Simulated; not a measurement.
# ZrS: core levels

Aim: core-level binding energies of ZrS from total-energy differences with a core hole, after relaxing the positions. The cell is an entry of the Crystallography Open Database (COD). Planned: a relaxation, then core holes.

The COD entry's cell or inner coordinates are ideal or old and differ from later refinements, so a difference from it is no clean test against experiment.

Program: an electronic-structure code. Level of theory: DFT, PBE, plane-wave PAW, default files, scalar-relativistic. These are calculated values, not measurements.

1 further run of the same task is left out (it didn't finish).

### Step 1. The starting structure

Symmetry: Fm-3m, No. 225, cubic system. Conventional cell: a = 5.250 Å, b = 5.250 Å, c = 5.250 Å, α = 90.00°, β = 90.00°, γ = 90.00°. Around Zr (site symmetry m-3m) lie 6 S at 2.62 Å. S (site symmetry m-3m) has 6 Zr at 2.62 Å as nearest neighbours.

Coordinates:

```cif
data_structure
_symmetry_space_group_name_H-M 'Fm-3m'
_symmetry_Int_Tables_number 225
_cell_length_a 5.2500
_cell_length_b 5.2500
_cell_length_c 5.2500
_cell_angle_alpha 90.000
_cell_angle_beta 90.000
_cell_angle_gamma 90.000
_cell_volume 144.70
loop_
_atom_site_label
_atom_site_type_symbol
_atom_site_symmetry_multiplicity
_atom_site_Wyckoff_symbol
_atom_site_fract_x
_atom_site_fract_y
_atom_site_fract_z
_atom_site_occupancy
Zr1 Zr 4 a 0.00000 0.00000 0.00000 1
S1 S 4 b 0.50000 0.00000 0.00000 1
```

### Step 2. Relaxation of the positions

input.yaml reads:

```yaml
crystal:
  lattice:
    - [0.0, 2.625, 2.625]
    - [2.625, 0.0, 2.625]
    - [2.625, 2.625, 0.0]
  atoms:
    - { symbol: Zr, position: [0.0, 0.0, 0.0] }
    - { symbol: S, position: [0.5, 0.5, 0.5] }
kpoints:
  mp_grid: { grid: [9, 9, 9] }
scf:
  occupations: { method: fermi_dirac, width: 0.05 }
hamiltonian:
  xc: pbe
  pseudopotentials: { kind: paw }
output:
  forces: true
  stress: true
  populations: true
  efg:
    quadrupole_moments_barn: { Zr: -0.176, S: -0.0694 }
    contact_densities: true
  write_density: true
  write_potential: true
  elf: true
  volumetric_format: npy
relax:
  f_tol: 0.02
  max_steps: 60
```

Launch:

```sh
> dft run input.yaml --threads 1 --pin off --max-ram 2560MiB --backend cpu --events-out ev --progress --plain --runs-dir out
```

The program printed:

```text
Warning: output.stress: scf.convergence.dr2_threshold = 1e-7 eV (the SCF's general default) is looser than the 2e-10 eV advised for a printed stress (1e-10 eV for each atom of the cell: 2). What an SCF threshold leaves in a stress goes as its square root, and in the free energy as the threshold itself, and one threshold admits the most on a small cell: of the crystals measured, under no hybrid functional and no lock of the moments, on runs that ended without the residual-converged pass, on stresses that held no estimate of that error, the worst erred by over 100 MPa in a component at 1e-7 eV an atom and by under 5 at 1e-10. Every solve of this run answers to scf.convergence.dr2_threshold, and the tensor of one is reported: a single SCF on the reported geometry and on this run's grids (its basis.xc_grid and basis.ecutrho_ratio typed), with scf.convergence.dr2_threshold at 2e-10 eV or tighter, prints it and tightens no other solve. Else set scf.convergence.dr2_threshold to 2e-10 eV or tighter. The threshold is an SCF's pass mark: one that does not reach it within its budget of iterations ends unconverged, or closes short of it on a stop that the run arms, and scf.convergence.dr2_threshold's page says what that costs each kind of run
Warning: RAYON_NUM_THREADS=1 ignored (pool sized by the plan → 1); use --threads N
Zr: output.efg is read without spin–orbit coupling, which moves field gradients at and beside such atoms by some per cent and up to a factor of two; PAW files take it under magnetization.noncollinear and magnetization.spin_orbit
Engine: dft, aarch64-unknown-linux-gnu
Pseudopotentials: kind: paw
Pseudopotential: Zr, paw, valence charge 12, recommended cutoff 420 eV (normal), Zr.paw
Pseudopotential: S, paw, valence charge 6, recommended cutoff 420 eV (normal), S.paw
Functional definition: PBE
  parameter kappa = 0.804
  parameter beta = 0.06672455060314922
  exchange = pbe_x(kappa = kappa, mu = beta*pi^2/3)
  correlation = pbe_c(beta = beta)
Crystal: 2 atoms, lattice volume = 36.176 Å³
Basis set: ecut = 420 eV, 725 PW (Γ), exchange–correlation on 50×50×50 points (8 copies of the dense FFT grid, shifted against one another)
Bands: 13, of which v1, the nominal top of the filled ones, is band 9 counted from 1 (8 counted from 0)
Symmetry: 48 space group operations
Space group: Fm-3m (ITA 225), of the structure as read, at distance tolerance 3.3e-5 Å
k-points: 35 of 729
Non-local potential: Zr, projectors of the file, l = 0: 3, l = 1: 2, l = 2: 2, l = 3: 2
Non-local potential: S, projectors of the file, l = 0: 2, l = 1: 2, l = 2: 2
PAW form: soft (Blöchl's): semilocal exchange-correlation on the pseudo side does not see the compensation charge
PAW one-centre angular grid: Zr, 590 points (default); XC on 64 Gauss nodes
PAW one-centre angular grid: S, 110 points (default); XC on 64 Gauss nodes
Initial density: superposition of atomic densities (neutral atoms: chi_scale 0, normalization atom), corrected by the library's trained network
Initial wavefunctions: pseudopotential atomic-orbital guess
Functional: x = pbe(κ = 0.804, μ = 0.2195149727645171), c = pbe(β = 0.06672455060314922)
SCF iter   1: F=—  HF=-5088.685629 eV  |F-HF|=—  |Δ(HF+E_count)|=         —  Δρ=2.37e-3  dr2=1.08e-3  ethr=1.77e-3  ⟨swp⟩=5.3  Hψ=5695  notcnv=0
automatic band count: the SCF goes on with 17 bands, as 13 were too few: the levels above may hold too much charge
preconditioner: auto → Kerker (q_TF=auto, 2.429 Å⁻¹)  [metal: Δε(μ)=0.116 eV  Ē_g=11.458 eV  σ=0.050 eV  W_gap=0.49  n_scr=14 (ndim 8)  ℏωp=19.5 eV  f_vac=0.000  D(μ)=1.42/eV (n_scr^D=14)]
SCF iter   2: F=—  HF=-5088.683472 eV  |F-HF|=—  |Δ(HF+E_count)|=   2.16e-3  Δρ=1.44e-3  dr2=5.72e-4  ethr=5.99e-6  ⟨swp⟩=2.2  Hψ=1053  notcnv=0  defer=21
SCF iter   3: F=—  HF=-5088.683503 eV  |F-HF|=—  |Δ(HF+E_count)|=   3.10e-5  Δρ=4.17e-4  dr2=4.44e-5  ethr=3.18e-6  ⟨swp⟩=2.8  Hψ=833  notcnv=0  defer=21
SCF iter   4: F=—  HF=-5088.683541 eV  |F-HF|=—  |Δ(HF+E_count)|=   3.80e-5  Δρ=1.07e-4  dr2=2.73e-6  ethr=2.47e-7  ⟨swp⟩=1.8  Hψ=587  notcnv=0  defer=21
SCF iter   5: F=—  HF=-5088.683541 eV  |F-HF|=—  |Δ(HF+E_count)|=   6.22e-7  Δρ=2.04e-5  dr2=1.05e-7  ethr=1.52e-8  ⟨swp⟩=2.1  Hψ=855  notcnv=0  defer=21
SCF iter   6: F=-5088.683541 eV  HF=-5088.683541 eV  |F-HF|=1.16e-10  |Δ(HF+E_count)|=   6.00e-8  Δρ=3.91e-6  dr2=4.32e-9  ethr=5.56e-10  ⟨swp⟩=7.0  Hψ=2526  notcnv=0
SCF 1 converged in 6 iterations: F = -5088.683541 eV  dr2 = 4.32e-9
relax step   1: F+E_penalty+E_count = -5088.68354133 eV  Δ(F+E_penalty+E_count) = +0.000e0 eV  max|allowed force component| = 3.747e-30 eV/Å  Δτ_max = 0.0000 Å  (6 SCF iters, accepted)
NSCF: frozen V_eff on 35 k-points
the band table was solved once a step of the walk had ended and its energy, with any forces and stress, was formed, with the checks that follow a solve (3372 applications of the Hamiltonian). They found nothing against the state; the energy, forces and stress were not computed again (output.eigenvalues in the input reference)
SCF converged after 6 iterations
Free energy (F): -5088.683541 eV
Harris-Foulkes:  -5088.683541 eV  (|F-HF|=1.16e-10)
Internal energy: -5088.671573 eV  (E = F + TS)
E sigma→0 (E₀):  -5088.677557 eV
Entropy (-TS):   -0.011968 eV (-5.984 meV/atom)
Fermi energy:    14.558341 eV
--- Per-component energies (eV) ---
  E_band       = -72.647775
  E_kinetic    = 444.294513
  E_local      = -698.854872  (includes V_loc(G=0)·N_el)
  E_nonlocal   = 107.730120
  E_hartree    = 220.388688
  E_xc         = -260.857774
  E_vxc        = -281.340981  (∫ρ·V_xc dr)
  E_paw        = -3554.392808  (= ΣΔE_a)
  E_vpaw       = -85.252476  (= ΣTr[D̂ρ^β])
  E_aug_tail   = 0.000026  (compensation charges beyond the density's cutoff)
  E_ewald      = -1346.979466
  E_smearing   = -0.011968  (= −TS)
  E_closure    = -0.000000  (closes the sum)
  Σ components = -5088.683541   (vs F -5088.683541, Δ=0.00e0)
--- Forces (eV/Å), atoms counted from 1 ---
  atom   1  Zr    -0.00000000     0.00000000     0.00000000
  atom   2  S      0.00000000    -0.00000000    -0.00000000
  max |Σ_I F_I| component: 4.86e-30 eV/Å
--- Stress (GPa, compression-positive) ---
       -1.661572      -0.000000       0.000000
       -0.000000      -1.661572      -0.000000
        0.000000      -0.000000      -1.661572
  P = ⅓ Tr σ = -1.6616 GPa (-16.616 kbar)
--- PAW observables at the nuclei: V_zz in 10²¹ V/m², potentials from the cell's mean, atoms counted from 1 ---
  atom   1  Zr V_zz =    +0.000000   η = 0.0000   by run symmetry: forbidden   C_q = -0.0000 MHz
            electrostatic potential = -5927.237158 V   contact ρ = 490504.305005 e/Å³
  atom   2  S  V_zz =    +0.000000   η = 0.0000   by run symmetry: forbidden   C_q = -0.0000 MHz
            electrostatic potential = -1639.118327 V   contact ρ = 19763.537034 e/Å³
--- Band table (eV; the first three rows and the last of 35) ---
  k-point 0: bands = ["-35.4020", "-13.3683", "-13.3683", "-13.3683", "-1.2558", "11.0559", "11.0559", "11.0559", "13.2625", "13.2625", "13.2625", "13.9321", "13.9321", "16.4672", "21.8107", "26.6905", "26.6905"]
  k-point 1: bands = ["-35.3990", "-13.4100", "-13.3718", "-13.3718", "-1.1024", "10.2153", "10.5157", "10.5157", "13.5209", "13.5209", "13.5584", "14.6935", "14.6935", "17.1504", "22.2924", "25.8116", "26.1041"]
  k-point 2: bands = ["-35.3914", "-13.5136", "-13.3808", "-13.3808", "-0.6913", "8.7611", "9.6676", "9.6676", "13.9980", "14.1522", "14.1522", "16.2934", "16.2934", "18.4888", "22.6872", "24.4716", "24.4716"]
  k-point 34: bands = ["-35.3687", "-13.5806", "-13.5380", "-13.4768", "-0.1050", "8.2093", "8.7827", "8.8044", "14.1824", "15.1158", "16.3952", "16.9221", "17.2379", "21.4288", "22.1588", "22.7949", "23.9335"]
--- Relaxed structure (1 steps of the walk, 1 accepted, 0 SCFs on fresh bases) ---
  F+E_penalty+E_count = -5088.68354133 eV   max|allowed force component| = 3.747e-30 eV/Å
  atoms:
    - { symbol: Zr, position: [0.0, 0.0, 0.0] }
    - { symbol: S, position: [0.5, 0.5, 0.5] }
--- Löwdin populations: 2 sites ---
  site symbol       q [e]
     0     Zr     11.7040
     1      S      6.1519
  spilling = 0.008006 (of n_electrons = 18.000000)
```

Run time: 3.7 s. Hardware: 1 thread of Arm Neoverse V1, shared host; peak memory 0.35 GiB.

No atom moved: the forces were under the tolerance from the start.

State: no gap over 0.1 eV on the mesh, largest force 0.000 eV/Å, pressure -1.7 GPa.

Site by site (atoms counted from 1):

| site | atoms | first shell | V_zz (10²¹ V/m²) | η | C_Q (MHz) |
| --- | --- | --- | --- | --- | --- |
| Zr | 1 | 6 S at 2.62 Å | 0.00 | – | 0 (⁹¹Zr) |
| S | 2 | 6 Zr at 2.62 Å | 0.00 | – | 0 (³³S) |

Conventions: |V_zz| ≥ |V_yy| ≥ |V_xx|, η = (V_xx − V_yy)/V_zz, C_Q = eQV_zz/h. Nuclear quadrupole moments: year-2017 set (Pyykkö).

Axes a, b and c in the maps are those of this run's conventional cell (a, b, c = 5.250, 5.250, 5.250 Å).

Density in a lattice plane of the grid's cell (edges 5.25 and 5.25 Å, at 0.000 of the third edge), which holds Zr and S.

Values in e/Å³, 12 rows by 12 columns:
```
3.89 2.92 0.70 0.28 0.61 1.10 0.98 1.10 0.61 0.28 0.70 2.92
1.13 0.70 0.24 0.17 0.31 0.61 0.79 0.61 0.31 0.17 0.24 0.70
0.36 0.28 0.17 0.13 0.17 0.28 0.36 0.28 0.17 0.13 0.17 0.28
0.79 0.61 0.31 0.17 0.24 0.70 1.13 0.70 0.24 0.17 0.31 0.61
0.98 1.10 0.61 0.28 0.70 2.92 3.89 2.92 0.70 0.28 0.61 1.10
0.08 0.98 0.79 0.36 1.13 3.89 2.66 3.89 1.13 0.36 0.79 0.98
0.98 1.10 0.61 0.28 0.70 2.92 3.89 2.92 0.70 0.28 0.61 1.10
0.79 0.61 0.31 0.17 0.24 0.70 1.13 0.70 0.24 0.17 0.31 0.61
0.36 0.28 0.17 0.13 0.17 0.28 0.36 0.28 0.17 0.13 0.17 0.28
1.13 0.70 0.24 0.17 0.31 0.61 0.79 0.61 0.31 0.17 0.24 0.70
3.89 2.92 0.70 0.28 0.61 1.10 0.98 1.10 0.61 0.28 0.70 2.92
2.66 3.89 1.13 0.36 0.79 0.98 0.08 0.98 0.79 0.36 1.13 3.89
```
Columns run along the first of these edges and rows up along the second, over one cell in 12 and 12 even steps from the bottom left corner. Atoms in the plane (fractional): Zr at (0.00, 0.00), Zr at (0.50, 0.50), S at (0.00, 0.50), S at (0.50, 0.00).

ELF in the same plane.

Ten even steps from ' ' (0.00) to '@' (0.83):
```
--**@@%%++::--##@@@@##--..--##@@@@##--::++%%@@**
%%@@@@##--..--**@@@@@@%%##%%@@@@@@**--..==##@@@@
####**==::..::++%%@@@@@@@@@@@@@@%%++::..::==**##
::::::......::--++**##%%%%%%##**++--::......::::
--------::::::::::--------------::::::::::------
%%%%##**++--::......::::::::::......::--++**##%%
@@@@@@@@%%++::..::==**######**==::..::++%%@@@@@@
##%%@@@@@@**--..--##@@@@%%@@@@##==..--**@@@@@@%%
..--##@@@@##--::++%%@@**--**@@%%++::--##@@@@##--
    ++@@@@##--::**@@%%::  ::%%@@**::--##@@@@++  
..--##@@@@##--::++%%@@**--**@@%%++::--##@@@@##--
##%%@@@@@@**--..==##@@@@%%@@@@##--..--**@@@@@@%%
@@@@@@@@%%++::..::==**######**==::..::++%%@@@@@@
%%%%##**++--::......::::::::::......::--++**##%%
--------::::::::::--------------::::::::::------
::::::......::--++**##%%%%%%##**++--::......::::
####**==::..::++%%@@@@@@@@@@@@@@%%++::..::==**##
%%@@@@##==..--**@@@@@@%%##%%@@@@@@**--..--##@@@@
--**@@%%++::--##@@@@##--..--##@@@@##--::++%%@@**
  ::%%@@**::--##@@@@++      ++@@@@##--::**@@%%::
```
Columns run along the first of these edges and rows up along the second, over one cell in 24 and 20 even steps from the bottom left corner. Atoms in the plane (fractional): Zr at (0.00, 0.00), Zr at (0.50, 0.50), S at (0.00, 0.50), S at (0.50, 0.00).

Both are smooth fields of the valence electrons: close to the nuclei they are not physical.

The highest ELF values outside the cores: 0.84 in the shell around S, 0.8 Å from S.

[end of part 1 of 2]
